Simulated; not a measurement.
# BaTiO3 (P1): further runs

One crystal, BaTiO3, is run at these levels: r2SCAN; tasks: band structure.

Program: an electronic-structure code. These are calculated values, not measurements. Logs are shortened: lines on timing, memory, paths and dates and some standing lists are left out, and cuts for length are marked.

**1. The cell of the first run**

The typed cell holds 5 atoms: a = 4.007 Å, b = 4.007 Å, c = 4.007 Å, α = 90.00°, β = 90.00°, γ = 90.00°.

**2. Band structure, r2SCAN (all atoms moved at random, sigma 0.15 Å a component)**

input.yaml reads:

```yaml
crystal:
  lattice:
    - [4.0073, 0.0, 0.0]
    - [0.0, 4.0073, 0.0]
    - [0.0, 0.0, 4.0073]
  atoms:
    - { symbol: Ba, position: [0.50902945, 0.45529112, 0.50667874] }
    - { symbol: Ti, position: [0.9437351, 0.06997977, 0.9543125] }
    - { symbol: O, position: [0.52053492, 0.00683198, 0.05543194] }
    - { symbol: O, position: [0.01264702, 0.49196782, 0.05272359] }
    - { symbol: O, position: [0.01405351, 0.97592931, 0.43085324] }
hamiltonian:
  xc: r2scan
  pseudopotentials: { kind: paw }
kpoints:
  mp_grid: { grid: [7, 7, 7] }
  band_path:
    path:
      - [[0.0, 0.0, 0.0], [0.0, 0.5, 0.0], [0.5, 0.5, 0.0], [0.0, 0.0, 0.0], [0.5, 0.5, 0.5], [0.0, 0.5, 0.0]]
      - [[0.5, 0.5, 0.0], [0.5, 0.5, 0.5]]
    npoints: 14
scf:
  occupations: { method: fermi_dirac, width: 0.05 }
  n_extra_bands: 12
output:
  forces: true
  stress: true
  eigenvalues: true
  fatbands: true
```

Potentials or basis: built-in PAW.

Started as:

```
> dft run input.yaml --threads 2 --pin off --max-ram 5632MiB --backend cpu --events-out ev --progress --plain --runs-dir out
```

What it wrote:

```text
Warning: RAYON_NUM_THREADS=2 ignored (pool sized by the plan → 2); use --threads N
scf.n_extra_bands = 12 over 20 filled bands (N_el = 40.0): the run solves 32 bands
Engine: dft, aarch64-unknown-linux-gnu
Pseudopotentials: kind: paw
Pseudopotential: Ba, paw, valence charge 10, recommended cutoff 500 eV (meta_gga), Ba.paw
Pseudopotential: Ti, paw, valence charge 12, recommended cutoff 500 eV (meta_gga), Ti.paw
Pseudopotential: O, paw, valence charge 6, recommended cutoff 500 eV (meta_gga), O.paw
Functional definition: r2SCAN
  parameter k0 = 0.174
  parameter k1 = 0.065
  parameter a1 = 4.9479
  exchange = r2scan_x(k0 = k0, k1 = k1, a1 = a1)
  correlation = r2scan_c
Crystal: 5 atoms, lattice volume = 64.351 Å³
Basis set: ecut = 500 eV, 1647 PW (Γ), exchange–correlation on 120×120×120 points (64 copies of the dense FFT grid, shifted against one another)
Bands: 32, of which v1, the nominal top of the filled ones, is band 20 counted from 1 (19 counted from 0)
Symmetry: 1 space group operations
Space group: P1 (ITA 1), of the structure as read, at distance tolerance 4.0e-5 Å
k-points: 172 of 343 (time reversal used)
Non-local potential: Ba, projectors of the file, l = 0: 3, l = 1: 2, l = 2: 2, l = 3: 2
Non-local potential: Ti, projectors of the file, l = 0: 3, l = 1: 2, l = 2: 3, l = 3: 1
Non-local potential: O, projectors of the file, l = 0: 2, l = 1: 2, l = 2: 1
PAW form: soft (Blöchl's): semilocal exchange-correlation on the pseudo side does not see the compensation charge
PAW frozen core: Ba, regenerated for the run's functional (the file was generated under x = pbe(κ = 0.804, μ = 0.2195149727645171), c = pbe(β = 0.06672455060314922))
PAW frozen core: Ti, regenerated for the run's functional (the file was generated under x = pbe(κ = 0.804, μ = 0.2195149727645171), c = pbe(β = 0.06672455060314922))
PAW frozen core: O, regenerated for the run's functional (the file was generated under x = pbe(κ = 0.804, μ = 0.2195149727645171), c = pbe(β = 0.06672455060314922))
PAW one-centre angular grid: Ba, 302 points (default); XC on 160 Gauss nodes
PAW one-centre angular grid: Ti, 590 points (default); XC on 160 Gauss nodes
PAW one-centre angular grid: O, 302 points (default); XC on 160 Gauss nodes
Initial density: superposition of atomic densities (neutral atoms: chi_scale 0, normalization atom), corrected by the library's trained network
Initial wavefunctions: pseudopotential atomic-orbital guess
Functional: x = r2scan, c = r2scan; τ floored in thin density (d = 2e-4 eV/Å³)
SCF iter   1: F=—  HF=-10181.650524 eV  |F-HF|=—  |Δ(HF+E_count)|=         —  Δρ=2.38e-2  dr2=4.70e-1  dr2_τ=2.92e-1  ethr=1.77e-3  ⟨swp⟩=7.0  Hψ=30533  notcnv=0  defer=285
preconditioner: auto → Resta (q_TF=auto, 2.520 Å⁻¹)  ε∞=3.7  [insulator: Δε(μ)=3.683 eV  Ē_g=15.815 eV  σ=0.050 eV  W_gap=1.00  n_scr=18 (ndim 8)  ℏωp=26.2 eV  f_vac=0.000  D(μ)=0.00/eV (n_scr^D=0)  ε∞_Penn≈3.7]
SCF iter   2: F=—  HF=-10181.769064 eV  |F-HF|=—  |Δ(HF+E_count)|=   1.19e-1  Δρ=1.56e-2  dr2=1.18e-1  dr2_τ=3.30e-2  ethr=1.18e-3  ⟨swp⟩=3.5  Hψ=11246  notcnv=0  defer=1093
SCF iter   3: F=—  HF=-10181.751364 eV  |F-HF|=—  |Δ(HF+E_count)|=   1.77e-2  Δρ=4.00e-3  dr2=7.51e-3  dr2_τ=5.14e-4  ethr=2.95e-4  ⟨swp⟩=2.1  Hψ=6967  notcnv=0  defer=1093
SCF iter   4: F=—  HF=-10181.750589 eV  |F-HF|=—  |Δ(HF+E_count)|=   7.75e-4  Δρ=1.76e-3  dr2=1.86e-3  dr2_τ=1.76e-4  ethr=1.88e-5  ⟨swp⟩=2.0  Hψ=7629  notcnv=0  defer=1093
SCF iter   5: F=—  HF=-10181.750342 eV  |F-HF|=—  |Δ(HF+E_count)|=   2.47e-4  Δρ=5.55e-4  dr2=1.86e-4  dr2_τ=1.61e-5  ethr=4.64e-6  ⟨swp⟩=2.3  Hψ=6546  notcnv=0  defer=1093
SCF iter   6: F=—  HF=-10181.750323 eV  |F-HF|=—  |Δ(HF+E_count)|=   1.92e-5  Δρ=1.32e-4  dr2=9.82e-6  dr2_τ=1.40e-6  ethr=4.65e-7  ⟨swp⟩=2.0  Hψ=6306  notcnv=0  defer=1093
SCF iter   7: F=—  HF=-10181.750324 eV  |F-HF|=—  |Δ(HF+E_count)|=   1.71e-6  Δρ=3.82e-5  dr2=8.57e-7  dr2_τ=4.95e-8  ethr=2.45e-8  ⟨swp⟩=2.9  Hψ=8242  notcnv=0  defer=1093
SCF iter   8: F=-10181.750325 eV  HF=-10181.750325 eV  |F-HF|=3.18e-8  |Δ(HF+E_count)|=   1.72e-7  Δρ=8.23e-6  dr2=4.95e-8  dr2_τ=3.94e-9  ethr=2.50e-10  ⟨swp⟩=11.1  Hψ=32917  notcnv=0
SCF 1 converged in 8 iterations: F = -10181.750325 eV  dr2 = 4.95e-8
NSCF: frozen V_eff on 86 k-points
SCF converged after 8 iterations
Free energy (F): -10181.750325 eV
Harris-Foulkes:  -10181.750325 eV  (|F-HF|=3.18e-8)
Internal energy: -10181.750325 eV  (E = F + TS)
E sigma→0 (E₀):  -10181.750325 eV
Fermi energy:    11.798069 eV
--- Per-component energies (eV) ---
  E_band       = -170.228211
  E_kinetic    = 979.323069
  E_local      = -2166.895989  (includes V_loc(G=0)·N_el)
  E_nonlocal   = 201.961578
  E_hartree    = 853.694225
  E_xc         = -475.961295
  E_vxc        = -605.517627  (∫ρ·V_xc dr)
  E_paw        = -6786.668849  (= ΣΔE_a)
  E_vpaw       = -323.494562  (= ΣTr[D̂ρ^β])
  E_aug_tail   = 0.003075  (compensation charges beyond the density's cutoff)
  E_vtau       = 37.006976  (kinetic-family band-sum trace: ∫τ·v_τ [+ j·A + Jᵃ·Aᵃ] dr)
  E_ewald      = -2786.927274
  E_core_change = -0.278864  (= ΣΔE_core)
  E_smearing   = -0.000000  (= −TS)
  E_closure    = 0.000000  (closes the sum)
  Σ components = -10181.750325   (vs F -10181.750325, Δ=0.00e0)
--- Forces (eV/Å), atoms counted from 1 ---
  atom   1  Ba    -1.01702208     2.08541093    -0.81558086
  atom   2  Ti     2.52351965    -3.27390367     1.71160499
  atom   3  O     -0.92087652    -0.00402955    -2.40162848
  atom   4  O     -0.31837722     0.43073856    -2.32278946
  atom   5  O     -0.26718348     0.76170737     3.82846203
  max |Σ_I F_I| component: 7.64e-5 eV/Å
--- Stress (GPa, compression-positive) ---
       14.400813      -2.296010       1.885618
       -2.296010      12.170334      -1.349211
        1.885619      -1.349212       0.448081
  P = ⅓ Tr σ = 9.0064 GPa (90.064 kbar)
--- Band table (eV; the first three rows and the last of 172) ---
  k-point 0: bands = ["-48.2084", "-23.5767", "-23.5496", "-23.3864", "-15.6135", "-7.8511", "-7.1937", "-6.5626", "-0.4767", "-0.3892", "-0.2800", "7.0233", "7.1711", "7.7518", "7.9559", "8.1574", "8.5707", "9.1959", "9.6785", "9.8393", "13.5244", "13.8080", "14.0551", "15.3501", "15.5961", "15.7645", "16.0474", "17.6536", "18.9955", "19.2272", "19.5687", "21.8595"]
  k-point 1: bands = ["-48.2082", "-23.5763", "-23.5490", "-23.3963", "-15.5892", "-7.8975", "-7.1864", "-6.5386", "-0.4384", "-0.3344", "-0.2485", "6.9067", "7.0491", "7.6080", "7.8805", "8.1007", "8.4441", "8.8992", "9.7863", "9.8750", "13.5294", "13.7482", "14.1215", "15.6420", "15.7212", "16.1002", "16.2086", "18.0913", "19.0672", "19.4462", "19.6925", "21.8334"]
  k-point 2: bands = ["-48.2078", "-23.5755", "-23.5475", "-23.4182", "-15.5339", "-8.0193", "-7.1697", "-6.4599", "-0.3718", "-0.2231", "-0.1451", "6.6464", "6.7916", "7.2958", "7.7339", "7.9949", "8.1982", "8.4026", "9.8064", "9.8517", "13.4346", "14.1876", "14.3022", "15.7732", "16.0628", "16.7093", "16.8689", "19.0788", "19.2825", "19.9751", "20.0659", "21.6862"]
  k-point 171: bands = ["-48.2071", "-23.6216", "-23.5581", "-23.3926", "-15.4617", "-7.7925", "-7.1866", "-6.6440", "-0.4904", "-0.2211", "-0.0603", "6.2673", "6.5782", "6.8657", "7.3419", "7.7455", "8.5651", "8.7472", "9.4302", "9.7557", "13.6672", "13.8696", "14.6137", "15.9870", "16.6845", "17.7156", "18.2389", "19.0871", "19.6491", "19.9116", "20.8054", "21.6848"]
```

fatbands.tsv:

```text
# ik	k_distance	band	e_minus_ef	ba0_l0_5S	ba0_l0_6S	ba0_l1_5P	ti1_l0_3S	ti1_l0_4S	ti1_l1_3P	ti1_l2_3D	o2_l0_2S	o2_l1_2P	o3_l0_2S	o3_l1_2P	o4_l0_2S	o4_l1_2P
# fermi_ev = 11.798069
# lock_threshold_ev = 1e-12
# [0, 0, 0] at k_distance = 0.000000
[... 13 lines left out ...]
0	0.000000	4	-27.411538	0.825017	0.039241	0.000080	0.001761	0.127694	0.000763	0.000201	0.001690	0.000988	0.001079	0.000425	0.000709	0.000161
0	0.000000	5	-19.649187	0.070657	0.118720	0.005429	0.022310	0.109812	0.006619	0.005761	0.286180	0.000099	0.265895	0.000056	0.106670	0.000930
[... 1402 lines left out ...]
44	2.870614	0	-60.006319	0.000000	0.117083	0.000226	0.854409	0.006893	0.000039	0.000020	0.001296	0.008045	0.001438	0.008041	0.000371	0.002112
44	2.870614	1	-35.377228	0.000020	0.000533	0.000103	0.000059	0.000149	0.956618	0.000496	0.010670	0.020008	0.003825	0.006519	0.000023	0.000794
44	2.870614	2	-3
```

Wall time 66 s (2 threads of Arm Neoverse V1, shared host); peak memory 0.69 GiB.

What came out:

| Quantity | Value |
| --- | --- |
| Free energy | -10181.7503 eV |
| Pressure | 9.0 GPa |
| Largest force | 4.474 eV/Å |
| Band gap on the k mesh | 3.15 eV, indirect (least direct gap 3.33 eV) |
| Band gap along the path | 3.21 eV, indirect (least direct gap 3.29 eV) |

Forces in eV/Å, atoms in the order of the input:
```
Ba  -1.017  2.085 -0.816
Ti   2.524 -3.274  1.712
O   -0.921 -0.004 -2.402
O   -0.318  0.431 -2.323
O   -0.267  0.762  3.828
```

Stress tensor (GPa, compression positive):
```
14.40 -2.30  1.89
-2.30 12.17 -1.35
 1.89 -1.35  0.45
```

Levels at the corners of the path, in eV from the valence-band top:
```csv
point,band 17,band 18,band 19,band 20,band 21,band 22,band 23,band 24
Γ,-1.71,-1.08,-0.60,-0.44,3.25,3.53,3.78,5.07
X,-2.08,-1.45,-1.00,-0.79,3.37,3.66,4.45,5.21
M,-1.97,-0.80,-0.46,-0.36,3.75,3.91,4.54,5.27
Γ,-1.71,-1.08,-0.60,-0.44,3.25,3.53,3.78,5.07
R,-2.10,-0.70,-0.03,0.00,3.29,4.19,4.52,5.94
X,-2.08,-1.45,-1.00,-0.79,3.37,3.66,4.45,5.21
M,-1.97,-0.80,-0.46,-0.36,3.75,3.91,4.54,5.27
R,-2.10,-0.70,-0.03,0.00,3.29,4.19,4.52,5.94
```

Caveat: spin-orbit coupling is left out, which moves the levels of the heavy elements; the PAW data sets come from PBE, with cores solved anew for the run's functional, which leaves a small shift of forces and pressure; forces of over 1 eV/Å show positions far from the minimum, so gaps and moduli don't describe the material at rest.

**3. Band structure, r2SCAN, spin-orbit coupling, no magnetisation (all atoms moved at random, sigma 0.15 Å a component)**

Changes to input.yaml since step 2:

```diff
@@ -13,3 +13,6 @@
   xc: r2scan
-  pseudopotentials: { kind: paw }
+  pseudopotentials: { kind: paw_fr }
+magnetization:
+  noncollinear: true
+  spin_orbit: true
 kpoints:
@@ -28,2 +31,2 @@
   eigenvalues: true
-  fatbands: true
+  fatbands: false
```

Potentials or basis: built-in PAW.

Started as:

```
> dft run input.yaml --threads 2 --pin off --max-ram 5632MiB --backend cpu --events-out ev --progress --plain --runs-dir out
```

Wall time 4.8 min (2 threads of Arm Neoverse V1, shared host); peak memory 1.5 GiB.

It converged, with:

| Property | Result |
| --- | --- |
| Free energy | -10167.4684 eV |
| Pressure | 9.0 GPa |
| Largest force | 4.473 eV/Å |
| Band gap on the k mesh | 3.13 eV, indirect (least direct gap 3.33 eV) |
| Band gap along the path | 3.20 eV, indirect (least direct gap 3.29 eV) |

Forces in eV/Å, atoms in the order of the input:
```
Ba  -1.017  2.085 -0.817
Ti   2.524 -3.274  1.710
O   -0.922 -0.004 -2.400
O   -0.318  0.432 -2.321
O   -0.267  0.761  3.828
```

Stress tensor (GPa, compression positive):
```
14.40 -2.29  1.88
-2.29 12.17 -1.35
 1.88 -1.35  0.45
```

Levels at the corners of the path, in eV from the valence-band top:
```
point  band 38  band 39  band 40  band 41  band 42  band 43
    Γ    -0.60    -0.43    -0.43     3.24     3.24     3.53
    X    -1.00    -0.79    -0.79     3.36     3.36     3.66
    M    -0.47    -0.34    -0.34     3.75     3.75     3.91
    Γ    -0.60    -0.43    -0.43     3.24     3.24     3.53
    R    -0.03     0.00     0.00     3.29     3.29     4.19
    X    -1.00    -0.79    -0.79     3.36     3.36     3.66
    M    -0.47    -0.34    -0.34     3.75     3.75     3.91
    R    -0.03     0.00     0.00     3.29     3.29     4.19
```

Caveat: the PAW data sets come from PBE, with cores solved anew for the run's functional, which leaves a small shift of forces and pressure; forces of over 1 eV/Å show positions far from the minimum, so gaps and moduli don't describe the material at rest.
